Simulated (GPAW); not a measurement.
MnAu:

```
Au Mn
1.0
     3.20776    0.00000    0.00000
     0.00000    3.20776    0.00000
     0.00000    0.00000    3.20776
Au Mn
1 1
Cartesian
  0.0000 0.0000 0.0000
  1.6039 1.6039 1.6039
```

The cell comes from a database or a generator and needn't be the stable form of this composition.

Base run:

```yaml
Program: GPAW 26.7.0
Functional: LDA
Potentials_or_basis: the program's PAW data sets (release 1.2.1) made for this functional
Cutoff: 600 eV
Basis: pw
k_mesh: 8 × 8 × 8
Occupations: fermi-dirac, width 0.05 eV
Spin: collinear spin, ferromagnetic start
Starting_moments: "[0.0, 4.0] μB"
```

Its results: pressure -10.7 GPa; net moment 3.94 μB per cell; site moments Au +0.06; Mn +3.65 μB.

Task: The run is repeated on the same cell with these changes: functional from LDA to PBEsol; potentials or basis from the program's PAW data sets (release 1.2.1) made for this functional to PAW data sets generated in the run's folder for this functional. What comes out?

Result: Pressure -5.2 GPa; net moment 4.03 μB per cell; site moments Au +0.06; Mn +3.75 μB.

Not every run made on this cell is shown here.

Wall times with 2 atoms in the input: LDA band structure, 87 s; PBEsol band structure, 94 s. They ran on one thread of Arm Neoverse V1. The times give a sense of scale, and aren't a controlled comparison. The hosts were shared with other jobs.
